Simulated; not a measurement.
Runs of the program on SiO2. It takes space group P3_221 (No. 154, trigonal). The conventional cell has a = 4.917 Å, b = 4.917 Å, c = 5.432 Å, α = 90.00°, β = 90.00°, γ = 120.00°. Around Si (site symmetry 2) lie 4 O at 1.61 to 1.62 Å. Around O (site symmetry 1) lie 2 Si at 1.61 to 1.62 Å. The cell comes from a database or a generator and needn't be the stable form of this composition.

```tsv
level	gap on the mesh (eV)	pressure (GPa)	relaxed volume (Å³/atom)
PBEsol+D4	5.80	0.0	(c)
RPBE+D3(BJ)	6.18	0.0	(b)
RPBE+D4	(a)	0.0	12.25
BLYP+D3(BJ)	5.97	0.0	12.36
revPBE+D3(BJ)	6.02	0.0	12.39
```

Alike in all rows: task relaxation of cell and atoms; potentials or basis built-in PAW; no spin polarisation; cell relaxed; k mesh 6 × 6 × 5; cutoff (eV) 420; smearing fermi-dirac 0.05 eV.

Problem. Fill in the values left out.

Solution. (a) 6.07; (b) 11.79; (c) 12.43.

Caveats: odd divisions of the mesh miss points on the zone boundary, where band edges often lie, so the gap on the mesh can be too wide; the plane-wave basis is chosen anew once the cell has moved, so the energies of steps on either side of that aren't comparable; the PAW data sets come from PBE, with cores solved anew for the run's functional, which leaves a small shift of forces and pressure.

A k mesh can miss the band edges.

Wall time of the runs with 9 atoms in the input: BLYP+D3(BJ) cell relaxation, 43 s; PBEsol+D4 cell relaxation, 48 s; revPBE+D3(BJ) cell relaxation, 54 s; RPBE+D3(BJ) cell relaxation, 58 s; RPBE+D4 cell relaxation, 59 s. They ran on 4 threads of Intel Xeon at 2.5 GHz (Skylake/Cascade Lake). This isn't a like-for-like benchmark. The hosts were shared, and the program was a development build.
